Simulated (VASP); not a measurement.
# Settings for SiO₂: self-consistent run

SiO₂, P3_121 (no. 152), 9 atoms in the cell. R2SCAN; PAW potentials Si, O (PBE set). VASP 6.6.1.

Wanted: energy within 0.2 meV/atom; levels at the zone centre within 0.003 eV.

What the run is for: comparing ways to start.

Levels at the zone centre: counted from the valence top at that point.

POSCAR:
```
SiO2
1.0
    4.9149661767      0.0000000000      0.0000000000
   -2.4574830884      4.2564855678      0.0000000000
    0.0000000000      0.0000000000      5.4313011400
Si O
3 6
Direct
    0.4689114100      0.0000000000      0.3333333333
    0.0000000000      0.4689114100      0.6666666667
    0.5310885900      0.5310885900      0.0000000000
    0.8558288200      0.5866057100      0.8817756867
    0.7307768900      0.1441711800      0.5484423533
    0.4133942900      0.2692231100      0.2151090200
    0.1441711800      0.7307768900      0.4515576467
    0.5866057100      0.8558288200      0.1182243133
    0.2692231100      0.4133942900      0.7848909800
```

## How the run starts

| How the run starts | Energy less reference (meV/atom) | Levels at the zone centre, largest deviation (eV) | Time (s) |
|---|---|---|---|
| from scratch: 22 SCF iterations | 0.00 | 0.0000 | 443 |
| PBE orbitals (WAVECAR): 12 + 9 SCF iterations (time of both runs) | 0.00 | 0.0003 | 273 |
| PBE density (CHGCAR): 12 + 24 SCF iterations (time of both runs) | 0.00 | 0.0000 | 541 |
| loose PBE orbitals: 11 + 11 SCF iterations (time of both runs) | 0.00 | 0.0000 | 304 |

## Question

For each series: keep the first row unless others stay within half of the tolerance and take at least 30 % less time, and then take the fastest.

## Answer

- How the run starts: PBE orbitals (WAVECAR): 12 + 9 SCF iterations (time of both runs)

## All choices together

| Input | Energy less reference (meV/atom) | Levels at the zone centre, largest deviation (eV) | Time (s) |
|---|---|---|---|
| chosen settings | 0.00 | 0.0003 | 273 |
| reference settings throughout | 0.00 | 0.0000 | 443 |

The tolerance is met.

Values of the reference run: Levels at the zone centre: 0, 0, 6.906 eV from the valence top at Gamma.

## The input

INCAR.step1:
```
ALGO = Normal
EDIFF = 1E-5
EFERMI = MIDGAP
ENCUT = 580
GGA = PE
GGA_COMPAT = False
ISIF = 2
ISMEAR = 0
LASPH = True
LCHARG = True
LREAL = False
LWAVE = True
NELM = 120
PREC = Accurate
SIGMA = 0.03
```

INCAR.step2:
```
ALGO = Normal
EDIFF = 1E-6
EFERMI = MIDGAP
ENCUT = 580
GGA_COMPAT = False
ISIF = 2
ISMEAR = 0
ISTART = 1
LASPH = True
LCHARG = False
LMIXTAU = True
LREAL = False
LWAVE = False
METAGGA = R2SCAN
NELM = 120
PREC = Accurate
SIGMA = 0.03
```

KPOINTS:
```
k-points
0
Gamma
  6 6 5
```

Commands (each step's output is kept before the next begins):
```
cat potpaw_PBE.64/Si/POTCAR potpaw_PBE.64/O/POTCAR > POTCAR
cp INCAR.step1 INCAR
mpirun -np 1 vasp_std > vasp.out
cp INCAR.step2 INCAR
mpirun -np 1 vasp_std > vasp.out
```

The chosen input took VASP 6.6.1 273 s on 1 core (AMD EPYC 7R13 (Zen 3)), a shared host.
